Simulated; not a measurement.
# Does relaxation matter for the field gradients of Ca₃P₂O₈?

Start: a structure deposited in the COD, atoms as given.

Space group R-3m:H (No. 166); a = 5.2522, c = 18.6900 Å, γ = 120.00°.

| site | Wyckoff | site symmetry | x | y | z |
| --- | --- | --- | --- | --- | --- |
| Ca1 | 3a | -3m | 0.0000 | 0.0000 | 0.0000 |
| Ca2 | 6c | 3m | 0.0000 | 0.0000 | 0.2036 |
| P | 6c | 3m | 0.0000 | 0.0000 | 0.4051 |
| O6 | 6c | 3m | 0.0000 | 0.0000 | 0.3237 |
| O8 | 18h | .m | 0.8404 | 0.6808 | 0.4328 |

One atom of each set is listed; the run and its k-mesh use a cell of 13 atoms with edges of 6.93, 6.93, 6.93 Å.

Method: Kohn–Sham DFT, PBE, plane waves and PAW, scalar-relativistic, 420 eV cutoff, Γ-centred 5×5×5 k-points, Fermi–Dirac smearing 0.02 eV.

The largest force at the start is 0.82 eV/Å. Relaxing the ions at fixed cell moves them by 0.015 Å at most (atom 6, O) and 0.012 Å rms.

```
site  moved (Å)                         first shell before                          first shell after  V_zz before (10²¹ V/m²)  η before
 Ca1      0.000                              6 O at 2.44 Å                              6 O at 2.43 Å                    -4.61      0.00
 Ca2      0.001                        10 O at 2.25–2.69 Å                        10 O at 2.23–2.69 Å                    -3.74      0.00
   P      0.001                         4 O at 1.52–1.54 Å                         4 O at 1.53–1.56 Å                    -0.85      0.00
  O6      0.015  1 P at 1.52 Å, 1 Ca at 2.25 Å, angle 180°  1 P at 1.53 Å, 1 Ca at 2.23 Å, angle 180°                     7.95      0.00
  O8      0.015                              1 P at 1.54 Å                              1 P at 1.56 Å                     7.52      0.32
```

(1) How do the gradients change?

Results:

(1) 

```json
{"site": "Ca1", "V_zz after": "-4.78", "η after": "0.00", "change of V_zz": "-0.17"}
{"site": "Ca2", "V_zz after": "-3.91", "η after": "0.00", "change of V_zz": "-0.17"}
{"site": "P", "V_zz after": "-0.81", "η after": "0.00", "change of V_zz": "+0.04"}
{"site": "O6", "V_zz after": "8.36", "η after": "0.00", "change of V_zz": "+0.41"}
{"site": "O8", "V_zz after": "7.96", "η after": "0.29", "change of V_zz": "+0.44"}
```

The largest change of V_zz is on O8, from 7.52 to 7.96. In per cent, |V_zz| changes by +4 to +5 on Ca, -6 on P, +5 to +6 on O (all sites that start above 0.5).

Of two timed runs behind this (inputs of 13 atoms), the shorter took 13 s of wall time and the longer 31 s, on one thread of Arm Neoverse V2. Launch command: `dft run input.yaml --threads 1 --pin off --max-ram 2560MiB --backend cpu --events-out ev --progress --plain --runs-dir out`. The hosts were shared, so the times are rough. The program was a development build.
